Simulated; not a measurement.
Input and command of a plane-wave DFT calculation:

```yaml
crystal:
  lattice:
    - [1.6439214116, 0.9491184695, 8.8648182463]
    - [-1.6439214116, 0.9491184695, 8.8648182463]
    - [0.0, -1.8982369391, 8.8648182463]
  atoms:
    - { symbol: Ta, position: [0.6221631, 0.6221631, 0.6221631], spin: 1.0 }
    - { symbol: Ta, position: [0.3778369, 0.3778369, 0.3778369], spin: 1.0 }
    - { symbol: C, position: [0.0, 0.0, 0.0] }
    - { symbol: S, position: [0.77142196, 0.77142196, 0.77142196] }
    - { symbol: S, position: [0.22857804, 0.22857804, 0.22857804] }
basis:
  ecutwfc: 420
kpoints:
  mp_grid: { grid: [6, 6, 6] }
hamiltonian:
  xc: pbesol
scf:
  occupations: { method: gaussian, width: 0.1 }
  lower_state_search: "off"
output:
  forces: true
  stress: true
  eigenvalues: true
  populations: true
magnetization:
  spin_polarized: true
```

```bash
dft run input.yaml --threads 4 --pin off --max-ram 9216MiB --backend cpu --events-out ev --progress --plain --runs-dir out
```

Processor: Intel(R) Xeon(R) 6975P-C (Granite Rapids), 4 threads, on a host shared with other jobs.

**Question.** How long does it run, and how much memory does it take?

**Answer.** About 2.9 s on 4 threads of Intel(R) Xeon(R) 6975P-C (Granite Rapids), on a shared host, peak memory 0.51 GiB. It solves 27 bands at 32 k points (the mesh reduced by the symmetry that the task leaves, which can be less than the crystal's) with about 1631 plane waves, in 17 SCF iterations.
